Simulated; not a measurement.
## KSbO3 — ¹²³Sb NMR of the central transition

Cell: a Materials Project structure (computed, not necessarily an observed phase), taken as it stands.

```cif
data_KSbO3
_symmetry_space_group_name_H-M 'Fd-3m:1'
_symmetry_Int_Tables_number 227
_cell_length_a 10.6287
_cell_length_b 10.6287
_cell_length_c 10.6287
_cell_angle_alpha 90.000
_cell_angle_beta 90.000
_cell_angle_gamma 90.000
loop_
_atom_site_label
_atom_site_type_symbol
_atom_site_symmetry_multiplicity
_atom_site_Wyckoff_symbol
_atom_site_fract_x
_atom_site_fract_y
_atom_site_fract_z
K K 16 c 0.3750 0.6250 0.8750
Sb Sb 16 d 0.3750 0.1250 0.8750
O O 48 f 0.2500 0.2500 0.9458
```

One atom of each set is listed; the run and its k-mesh use a cell of 20 atoms with edges of 7.52, 7.52, 7.52 Å.

The numbers come from a DFT calculation (PBE, plane waves and PAW, with spin–orbit coupling, 420 eV cutoff, Γ-centred 4×4×4 k-points, Fermi–Dirac smearing 0.02 eV).

¹²³Sb has I = 7/2 and Q = -692.0 mb (Pyykkö 2018); at 21.1 T its Larmor frequency is ν₀ = 117.2 MHz (from the bare nuclear moment; shielding lowers the observed one by a per cent or two). Only the quadrupole interaction is simulated: positions count from each site's isotropic chemical shift, and shift anisotropy, dipolar and J coupling are left out.

Simulated pattern of one Sb site (static powder, Gaussian broadening 3 kHz):

offset (kHz), height and a bar:
```
   -104.0          0 
    -96.8         95 ############################
    -89.6        100 ##############################
    -82.3         65 ####################
    -75.1         53 ################
    -67.9         46 ##############
    -60.7         42 #############
    -53.4         40 ############
    -46.2         37 ###########
    -39.0         36 ###########
    -31.8         35 ##########
    -24.5         35 ##########
    -17.3         34 ##########
    -10.1         34 ##########
     -2.9         33 ##########
      4.4         27 ########
     11.6         28 ########
     18.8         30 #########
     26.0         33 ##########
     33.3         37 ###########
     40.5         46 ##############
     47.7         71 #####################
     54.9         67 ####################
     62.2          0
```

Question: Which |C_Q| and η does the pattern imply?

Answer: The pattern spans 149 kHz before broadening and its centre of gravity is at -28.7 kHz, which fixes P_Q; the places of the horns and steps fix η. That gives P_Q = 36.3 MHz, |C_Q| = 36.3 MHz and η = 0.00. The sign of C_Q can't be read from the pattern.

An axis of threefold or higher order runs through Sb, so V_zz lies along it and η is zero.

With these PAW files V_zz is typically within 2 to 3 % of all-electron values, but misses above 10 % occur on Sb.

Run time: the run behind this (20 atoms in its input) took 3 min of wall time on one thread of Intel Xeon Platinum 8375C (Ice Lake). Command: `dft run input.yaml --threads 1 --pin off --max-ram 2560MiB --backend cpu --events-out ev --progress --plain --runs-dir out`. The host was shared, so the time is rough. The program was a development build.
